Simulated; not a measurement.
# LiVO2 (R-3m): a series of runs

One crystal, LiVO2, is run at these levels: PBEsol; tasks: single point.

Program: an electronic-structure code. These are calculated values, not measurements. Logs are shortened: lines on timing, memory, paths and dates and some standing lists are left out, and cuts for length are marked.

## 1. The structure

It takes space group R-3m (No. 166, trigonal). Conventional cell: a = 2.837 Å, b = 2.837 Å, c = 14.773 Å, α = 90.00°, β = 90.00°, γ = 120.00°. V (site symmetry -3m) is surrounded by 6 O at 1.98 Å. O (site symmetry 3m) has 3 V at 1.98 Å and 3 Li at 2.12 Å as nearest neighbours. Li (site symmetry -3m) is surrounded by 6 O at 2.12 Å.

## 2. Single point, PBEsol

Input file input.yaml:

```yaml
crystal:
  lattice:
    - [1.41865, 0.8190579594, 4.9244666667]
    - [-1.41865, 0.8190579594, 4.9244666667]
    - [0.0, -1.6381159188, 4.9244666667]
  atoms:
    - { symbol: V, position: [0.5, 0.5, 0.5] }
    - { symbol: O, position: [0.7582, 0.7582, 0.7582] }
    - { symbol: O, position: [0.2418, 0.2418, 0.2418] }
    - { symbol: Li, position: [0.0, 0.0, 0.0] }
hamiltonian:
  xc: pbesol
  pseudopotentials: { kind: paw }
kpoints:
  mp_grid: { grid: [11, 11, 11] }
scf:
  occupations: { method: fermi_dirac, width: 0.05 }
output:
  forces: true
  stress: true
  eigenvalues: true
```

Potentials or basis: built-in PAW.

On the command line:

```
$ dft run input.yaml --threads 2 --pin off --max-ram 5632MiB --backend cpu --events-out ev --progress --plain --runs-dir out
```

Log:

```text
Warning: RAYON_NUM_THREADS=2 ignored (pool sized by the plan → 2); use --threads N
basis.fft_grid_basis auto: the FFT boxes are laid along the combinations [[1, 0, -1], [0, 1, -1], [0, 0, 1]] of the cell's own vectors, 2.837, 2.837 and 5.190 Å long. The dense box has 20×20×36 points. Along the cell's own vectors, as sized, it would have 36×36×36, 3.24 times as many. Of the 12 symmetry operations that the crystal satisfies within crystal.symmetry.tolerance (time reversal apart; of a slab, those that keep its plane) the dense box along the cell's own vectors carries 12, and the one as laid loses 8 of those. basis.fft_grid_basis: typed keeps the cell's own vectors: state it where this run's energies or levels are differenced outside the engine with another run's, or held beside a run that keeps those vectors.
Engine: dft, aarch64-unknown-linux-gnu
Pseudopotentials: kind: paw
Pseudopotential: V, paw, valence charge 13, recommended cutoff 420 eV (normal), V.paw
Pseudopotential: O, paw, valence charge 6, recommended cutoff 420 eV (normal), O.paw
Pseudopotential: Li, paw, valence charge 3, recommended cutoff 420 eV (normal), Li.paw
Functional definition: PBEsol
  exchange = pbesol_x
  correlation = pbesol_c
Crystal: 4 atoms, lattice volume = 34.332 Å³
Basis set: ecut = 420 eV, 671 PW (Γ), FFT grids on a1−a3, a2−a3, a3, exchange–correlation on 40×40×72 points (8 copies of the dense FFT grid, shifted against one another)
Bands: 18, of which v1, the nominal top of the filled ones, is band 14 counted from 1 (13 counted from 0)
Symmetry: 12 space group operations
Space group: R-3m (ITA 166), of the structure as read, at distance tolerance 3.3e-5 Å
k-points: 146 of 1331
Non-local potential: V, projectors of the file, l = 0: 3, l = 1: 2, l = 2: 3, l = 3: 1
Non-local potential: O, projectors of the file, l = 0: 2, l = 1: 2, l = 2: 1
Non-local potential: Li, projectors of the file, l = 0: 3, l = 1: 2, l = 2: 1
PAW form: soft (Blöchl's): semilocal exchange-correlation on the pseudo side does not see the compensation charge
PAW frozen core: V, regenerated for the run's functional, and the local potential with it (the file was generated under x = pbe(κ = 0.804, μ = 0.2195149727645171), c = pbe(β = 0.06672455060314922))
PAW frozen core: O, regenerated for the run's functional, and the local potential with it (the file was generated under x = pbe(κ = 0.804, μ = 0.2195149727645171), c = pbe(β = 0.06672455060314922))
PAW one-centre angular grid: V, 590 points (default); XC on 64 Gauss nodes
PAW one-centre angular grid: O, 110 points (default); XC on 64 Gauss nodes
PAW one-centre angular grid: Li, 110 points (default); XC on 64 Gauss nodes
Initial density: superposition of atomic densities (neutral atoms: chi_scale 0, normalization atom), corrected by the library's trained network
Initial wavefunctions: pseudopotential atomic-orbital guess
Functional: x = pbesol(κ = 0.804, μ = 0.12345679012345678), c = pbesol(β = 0.046)
SCF iter   1: F=—  HF=-4214.006765 eV  |F-HF|=—  |Δ(HF+E_count)|=         —  Δρ=1.65e-2  dr2=7.48e-2  ethr=1.77e-3  ⟨swp⟩=3.5  Hψ=10539  notcnv=0
preconditioner: auto → Kerker (q_TF=auto, 2.637 Å⁻¹)  [metal: Δε(μ)=0.002 eV  Ē_g=10.193 eV  σ=0.050 eV  W_gap=0.01  n_scr=10 (ndim 8)  ℏωp=26.9 eV  f_vac=0.000  D(μ)=1.69/eV (n_scr^D=16)]
SCF iter   2: F=—  HF=-4213.990474 eV  |F-HF|=—  |Δ(HF+E_count)|=   1.63e-2  Δρ=5.83e-3  dr2=1.24e-2  ethr=2.67e-4  ⟨swp⟩=2.0  Hψ=4304  notcnv=0
SCF iter   3: F=—  HF=-4213.988361 eV  |F-HF|=—  |Δ(HF+E_count)|=   2.11e-3  Δρ=1.39e-3  dr2=8.69e-4  ethr=4.43e-5  ⟨swp⟩=2.0  Hψ=3482  notcnv=0
SCF iter   4: F=—  HF=-4213.988255 eV  |F-HF|=—  |Δ(HF+E_count)|=   1.06e-4  Δρ=2.54e-4  dr2=6.66e-5  ethr=3.10e-6  ⟨swp⟩=1.5  Hψ=2704  notcnv=0
SCF iter   5: F=—  HF=-4213.988216 eV  |F-HF|=—  |Δ(HF+E_count)|=   3.92e-5  Δρ=8.26e-5  dr2=6.99e-6  ethr=2.38e-7  ⟨swp⟩=2.3  Hψ=3463  notcnv=0
SCF iter   6: F=—  HF=-4213.988214 eV  |F-HF|=—  |Δ(HF+E_count)|=   1.77e-6  Δρ=3.44e-5  dr2=8.42e-7  ethr=2.49e-8  ⟨swp⟩=2.0  Hψ=3515  notcnv=0
SCF iter   7: F=—  HF=-4213.988214 eV  |F-HF|=—  |Δ(HF+E_count)|=   1.53e-7  Δρ=1.71e-5  dr2=1.17e-7  ethr=3.01e-9  ⟨swp⟩=2.0  Hψ=3451  notcnv=0
SCF iter   8: F=-4213.988214 eV  HF=-4213.988214 eV  |F-HF|=8.92e-10  |Δ(HF+E_count)|=   1.46e-8  Δρ=3.54e-6  dr2=2.69e-9  ethr=3.57e-10  ⟨swp⟩=4.0  Hψ=8060  notcnv=0
SCF 1 converged in 8 iterations: F = -4213.988214 eV  dr2 = 2.69e-9
SCF converged after 8 iterations
Free energy (F): -4213.988214 eV
Harris-Foulkes:  -4213.988214 eV  (|F-HF|=8.92e-10)
Internal energy: -4213.973177 eV  (E = F + TS)
E sigma→0 (E₀):  -4213.980695 eV
Entropy (-TS):   -0.015037 eV (-3.759 meV/atom)
Fermi energy:    12.240851 eV
--- Per-component energies (eV) ---
  E_band       = -265.678329
  E_kinetic    = 711.436978
  E_local      = -2078.475059  (includes V_loc(G=0)·N_el)
  E_nonlocal   = 18.524520
  E_hartree    = 864.955610
  E_xc         = -287.409293
  E_vxc        = -367.850880  (∫ρ·V_xc dr)
  E_paw        = -1410.169981  (= ΣΔE_a)
  E_vpaw       = -279.228953  (= ΣTr[D̂ρ^β])
  E_aug_tail   = 0.005173  (compensation charges beyond the density's cutoff)
  E_ewald      = -2033.061380
  E_core_change = 0.220255  (= ΣΔE_core)
  E_smearing   = -0.015037  (= −TS)
  E_closure    = -0.000000  (closes the sum)
  Σ components = -4213.988214   (vs F -4213.988214, Δ=0.00e0)
--- Forces (eV/Å), atoms counted from 1 ---
  atom   1  V      0.00000000    -0.00000000     0.00000000
  atom   2  O      0.00000000     0.00000000    -1.15206729
  atom   3  O      0.00000000    -0.00000000     1.15206729
  atom   4  Li     0.00000000     0.00000000     0.00000000
  max |Σ_I F_I| component: 4.44e-16 eV/Å
--- Stress (GPa, compression-positive) ---
       -4.330450       0.000000       0.000000
        0.000000      -4.330450      -0.000000
        0.000000      -0.000000       5.648681
  P = ⅓ Tr σ = -1.0041 GPa (-10.041 kbar)
--- Band table (eV; the first three rows and the last of 146) ---
  k-point 0: bands = ["-52.8939", "-33.3448", "-26.8259", "-26.7072", "-26.7072", "-8.7926", "-7.3459", "3.9189", "6.1250", "6.1250", "8.1370", "8.6811", "8.6811", "11.9198", "11.9198", "12.6469", "15.0804", "15.0804"]
  k-point 1: bands = ["-52.8882", "-33.3420", "-26.8161", "-26.7500", "-26.7159", "-8.6882", "-7.3567", "4.0562", "5.8721", "6.1725", "8.1815", "8.2991", "8.5057", "11.9425", "12.1020", "12.6859", "14.8448", "15.0691"]
  k-point 2: bands = ["-52.8729", "-33.3346", "-26.8644", "-26.7892", "-26.7394", "-8.4054", "-7.3827", "4.4236", "5.4576", "6.2743", "7.0805", "8.1484", "8.3463", "11.8667", "12.4891", "12.8576", "14.5994", "15.0665"]
  k-point 145: bands = ["-52.8882", "-33.3425", "-26.8155", "-26.7501", "-26.7159", "-8.5604", "-7.5346", "5.0068", "5.6300", "6.2123", "7.2006", "8.1053", "8.4359", "11.9266", "12.1090", "12.8408", "14.8392", "15.0797"]
```

Wall time 2.4 s (2 threads of Arm Neoverse V2, shared host); peak memory 0.37 GiB.

Results:

```yaml
Free_energy: -4213.9882 eV
Pressure: -1.0 GPa
Largest_force: 1.152 eV/Å
Band_gap_on_the_k_mesh: none (metal or under the smearing width)
```

Forces on the atoms (eV/Å):
```
V    0.000  0.000  0.000
O    0.000  0.000 -1.152
O    0.000  0.000  1.152
Li   0.000  0.000  0.000
```

Stress tensor (GPa, compression positive):
```
-4.33  0.00  0.00
 0.00 -4.33  0.00
 0.00  0.00  5.65
```

Caveat: the pressure holds a Pulay correction of +0.8 GPa for the finite cutoff; the run has no spin polarisation; semilocal functionals often make such compounds metallic where correlation or magnetic order opens a gap, which also shifts bond lengths; the PAW data sets come from PBE, with cores solved anew for the run's functional, which leaves a small shift of forces and pressure; forces of over 1 eV/Å show positions far from the minimum, so gaps and moduli don't describe the material at rest.

## 3. Single point, PBEsol, collinear spin, ferromagnetic start

input.yaml: that of step 2 with these lines changed.

```diff
@@ -6,3 +6,3 @@
   atoms:
-    - { symbol: V, position: [0.5, 0.5, 0.5] }
+    - { symbol: V, position: [0.5, 0.5, 0.5], spin: 2.0 }
     - { symbol: O, position: [0.7582, 0.7582, 0.7582] }
@@ -13,2 +13,4 @@
   pseudopotentials: { kind: paw }
+magnetization:
+  spin_polarized: true
 kpoints:
```

Potentials or basis: built-in PAW.

On the command line:

```
$ dft run input.yaml --threads 2 --pin off --max-ram 5632MiB --backend cpu --events-out ev --progress --plain --runs-dir out
```

It took 31 s on 2 threads of Arm Neoverse V2, shared host; peak memory 0.74 GiB.

It converged, with:

* Free energy: -4213.9882 eV
* Pressure: -1.0 GPa
* Largest force: 1.152 eV/Å
* Band gap on the k mesh: none (metal or under the smearing width)
* Net moment: 0.00 μB per cell
* Absolute moment: 0.00 μB per cell

Forces on the atoms (eV/Å):
```
V    0.000  0.000  0.000
O    0.000  0.000 -1.152
O    0.000  0.000  1.152
Li   0.000  0.000  0.000
```

Stress tensor (GPa, compression positive):
```
-4.33  0.00  0.00
 0.00 -4.33  0.00
 0.00  0.00  5.65
```

Levels at points of the mesh, in eV from the Fermi level:
Spin up:
```csv
k point,band 11,band 12,band 13,band 14,band 15,band 16,band 17,band 18
"(0.00, 0.00, 0.00)",-4.10,-3.56,-3.56,-0.32,-0.32,0.41,2.84,2.84
```
Spin down:
| k point | band 10 | band 11 | band 12 | band 13 | band 14 | band 15 | band 16 | band 17 | band 18 | band 19 |
| --- | --- | --- | --- | --- | --- | --- | --- | --- | --- | --- |
| (0.00, 0.00, 0.00) | -6.12 | -4.10 | -3.56 | -3.56 | -0.32 | -0.32 | 0.41 | 2.84 | 2.84 | 4.02 |

Caveat: the pressure holds a Pulay correction of +0.8 GPa for the finite cutoff; semilocal functionals often make such compounds metallic where correlation or magnetic order opens a gap, which also shifts bond lengths; the PAW data sets come from PBE, with cores solved anew for the run's functional, which leaves a small shift of forces and pressure; forces of over 1 eV/Å show positions far from the minimum, so gaps and moduli don't describe the material at rest; the starting moments weren't kept. With open d or f shells a metallic result of PBEsol can be an artefact of self-interaction; +U or a hybrid may open a gap.

## 4. Single point, PBEsol, collinear spin, random start

input.yaml: that of step 3 with these lines changed.

```diff
@@ -6,3 +6,3 @@
   atoms:
-    - { symbol: V, position: [0.5, 0.5, 0.5], spin: 2.0 }
+    - { symbol: V, position: [0.5, 0.5, 0.5], spin: -2.0 }
     - { symbol: O, position: [0.7582, 0.7582, 0.7582] }
```

Potentials or basis: built-in PAW.

On the command line:

```
$ dft run input.yaml --threads 2 --pin off --max-ram 5632MiB --backend cpu --events-out ev --progress --plain --runs-dir out
```

Log:

```text
Warning: RAYON_NUM_THREADS=2 ignored (pool sized by the plan → 2); use --threads N
basis.fft_grid_basis auto: the FFT boxes are laid along the combinations [[1, 0, -1], [0, 1, -1], [0, 0, 1]] of the cell's own vectors, 2.837, 2.837 and 5.190 Å long. The dense box has 20×20×36 points. Along the cell's own vectors, as sized, it would have 36×36×36, 3.24 times as many. Of the 12 symmetry operations that the crystal satisfies within crystal.symmetry.tolerance (time reversal apart; of a slab, those that keep its plane) the dense box along the cell's own vectors carries 12, and the one as laid loses 8 of those. basis.fft_grid_basis: typed keeps the cell's own vectors: state it where this run's energies or levels are differenced outside the engine with another run's, or held beside a run that keeps those vectors.
[... 8 set-up lines as earlier in the session ...]
Crystal: 4 atoms, lattice volume = 34.332 Å³
Basis set: ecut = 420 eV, 671 PW (Γ), FFT grids on a1−a3, a2−a3, a3, exchange–correlation on 40×40×72 points (8 copies of the dense FFT grid, shifted against one another)
Bands: 19, of which v1, the nominal top of the filled ones, is band 14 counted from 1 (13 counted from 0)
[... 2 set-up lines as earlier in the session ...]
Magnetic group: BNS 166.97 (UNI 1327), of the structure as read, at distance tolerance 3.3e-5 Å
k-points: 146 of 1331
[... 2 set-up lines as earlier in the session ...]
[... 63 lines left out ...]
  E_local      = -2078.474049  (includes V_loc(G=0)·N_el)
  E_nonlocal   = 18.524334
  E_hartree    = 864.954811
  E_xc         = -287.409280
  E_vxc        = -367.850865  (∫ρ·V_xc dr)
  E_paw        = -1410.169809  (= ΣΔE_a)
  E_vpaw       = -279.228666  (= ΣTr[D̂ρ^β])
  E_aug_tail   = 0.005173  (compensation charges beyond the density's cutoff)
  E_ewald      = -2033.061380
  E_core_change = 0.220255  (= ΣΔE_core)
  E_smearing   = -0.015037  (= −TS)
  E_closure    = 0.000000  (closes the sum)
  Σ components = -4213.988214   (vs F -4213.988214, Δ=0.00e0)
--- Forces (eV/Å), atoms counted from 1 ---
  atom   1  V      0.00000000     0.00000000     0.00000000
  atom   2  O      0.00000000     0.00000000    -1.15207430
  atom   3  O      0.00000000    -0.00000000     1.15207430
  atom   4  Li    -0.00000000     0.00000000    -0.00000000
  max |Σ_I F_I| component: 1.68e-29 eV/Å
--- Stress (GPa, compression-positive) ---
       -4.330282       0.000000       0.000000
        0.000000      -4.330282      -0.000000
        0.000000      -0.000000       5.648682
  P = ⅓ Tr σ = -1.0040 GPa (-10.040 kbar)
--- Band table (eV; the first three rows and the last of 292) ---
  k-point 0 ↑: bands = ["-52.8939", "-33.3449", "-26.8258", "-26.7071", "-26.7071", "-8.7926", "-7.3459", "3.9189", "6.1250", "6.1250", "8.1370", "8.6811", "8.6811", "11.9198", "11.9198", "12.6469", "15.0804", "15.0804", "16.2579"]
  k-point 1 ↑: bands = ["-52.8882", "-33.3421", "-26.8161", "-26.7500", "-26.7159", "-8.6882", "-7.3567", "4.0562", "5.8721", "6.1726", "8.1816", "8.2991", "8.5057", "11.9426", "12.1021", "12.6860", "14.8448", "15.0691", "16.6009"]
  k-point 2 ↑: bands = ["-52.8728", "-33.3347", "-26.8643", "-26.7892", "-26.7393", "-8.4054", "-7.3826", "4.4236", "5.4577", "6.2743", "7.0805", "8.1485", "8.3464", "11.8668", "12.4891", "12.8577", "14.5995", "15.0665", "17.4446"]
  k-point 145 ↓: bands = ["-52.8882", "-33.3426", "-26.8155", "-26.7500", "-26.7159", "-8.5604", "-7.5345", "5.0068", "5.6300", "6.2123", "7.2006", "8.1053", "8.4359", "11.9267", "12.1090", "12.8408", "14.8393", "15.0797", "17.9085"]
```

Wall time 31 s (2 threads of Arm Neoverse V2, shared host); peak memory 0.75 GiB.

Results:

| Item | Value |
| --- | --- |
| Free energy | -4213.9882 eV |
| Pressure | -1.0 GPa |
| Largest force | 1.152 eV/Å |
| Band gap on the k mesh | none (metal or under the smearing width) |
| Net moment | 0.00 μB per cell |
| Absolute moment | 0.00 μB per cell |

Forces in eV/Å, atoms in the order of the input:
```
V    0.000  0.000  0.000
O    0.000  0.000 -1.152
O    0.000  0.000  1.152
Li   0.000  0.000  0.000
```

Levels at points of the mesh, in eV from the Fermi level:
Spin up:
| k point | band 10 | band 11 | band 12 | band 13 | band 14 | band 15 | band 16 | band 17 | band 18 | band 19 |
| --- | --- | --- | --- | --- | --- | --- | --- | --- | --- | --- |
| (0.00, 0.00, 0.00) | -6.12 | -4.10 | -3.56 | -3.56 | -0.32 | -0.32 | 0.41 | 2.84 | 2.84 | 4.02 |
Spin down:
```tsv
k point	band 12	band 13	band 14	band 15	band 16	band 17
(0.00, 0.00, 0.00)	-3.56	-3.56	-0.32	-0.32	0.41	2.84
```

Caveat: the pressure holds a Pulay correction of +0.8 GPa for the finite cutoff; semilocal functionals often make such compounds metallic where correlation or magnetic order opens a gap, which also shifts bond lengths; the PAW data sets come from PBE, with cores solved anew for the run's functional, which leaves a small shift of forces and pressure; forces of over 1 eV/Å show positions far from the minimum, so gaps and moduli don't describe the material at rest; the starting moments weren't kept.

## 5. Single point, PBEsol, collinear spin, ferromagnetic start

input.yaml: that of step 4 with these lines changed.

```diff
@@ -6,3 +6,3 @@
   atoms:
-    - { symbol: V, position: [0.5, 0.5, 0.5], spin: -2.0 }
+    - { symbol: V, position: [0.5, 0.5, 0.5], spin: 3.5 }
     - { symbol: O, position: [0.7582, 0.7582, 0.7582] }
```

On the command line:

```
$ dft run input.yaml --threads 2 --pin off --max-ram 5632MiB --backend cpu --events-out ev --progress --plain --runs-dir out
```

Wall time 32 s (2 threads of Arm Neoverse V2, shared host); peak memory 0.76 GiB.

The run converged. Its results:

- Free energy: -4213.9882 eV
- Pressure: -1.0 GPa
- Largest force: 1.152 eV/Å
- Band gap on the k mesh: none (metal or under the smearing width)
- Net moment: 0.00 μB per cell
- Absolute moment: 0.00 μB per cell

Forces on the atoms (eV/Å):
```
V    0.000  0.000  0.000
O    0.000  0.000 -1.152
O    0.000  0.000  1.152
Li   0.000  0.000  0.000
```

Stress tensor (GPa, compression positive):
```
-4.33  0.00  0.00
 0.00 -4.33  0.00
 0.00  0.00  5.65
```

Levels at points of the mesh, in eV from the Fermi level:
Spin up:
```csv
k point,band 11,band 12,band 13,band 14,band 15,band 16,band 17,band 18
"(0.00, 0.00, 0.00)",-4.10,-3.56,-3.56,-0.32,-0.32,0.41,2.84,2.84
```
Spin down:
```
           k point  band 12  band 13  band 14  band 15  band 16  band 17
(0.00, 0.00, 0.00)    -3.56    -3.56    -0.32    -0.32     0.41     2.84
```

Caveat: the pressure holds a Pulay correction of +0.8 GPa for the finite cutoff; semilocal functionals often make such compounds metallic where correlation or magnetic order opens a gap, which also shifts bond lengths; the PAW data sets come from PBE, with cores solved anew for the run's functional, which leaves a small shift of forces and pressure; forces of over 1 eV/Å show positions far from the minimum, so gaps and moduli don't describe the material at rest; the starting moments weren't kept.

## 6. Overview

| spin | gap on the mesh (eV) | pressure (GPa) | moment (μB) | largest force (eV/Å) |
| --- | --- | --- | --- | --- |
| off | none | -1.0 | - | 1.15 |
| collinear, ferromagnetic start | none | -1.0 | 0.00 | 1.15 |
| collinear, random start | none | -1.0 | 0.00 | 1.15 |

Alike in all rows: task single point; level PBEsol; potentials or basis built-in PAW; cell as given; k mesh 11 × 11 × 11; cutoff (eV) 420; smearing fermi-dirac 0.05 eV.

Every run on the cell as given and a fine mesh finds a metal.

Caveats: semilocal functionals often make such compounds metallic where correlation or magnetic order opens a gap, which also shifts bond lengths; the PAW data sets come from PBE, with cores solved anew for the run's functional, which leaves a small shift of forces and pressure; forces of over 1 eV/Å show positions far from the minimum, so gaps and moduli don't describe the material at rest; the starting moments weren't kept (some runs).

Total energies depend on the potentials used, so only differences within one code and one set of settings carry meaning.
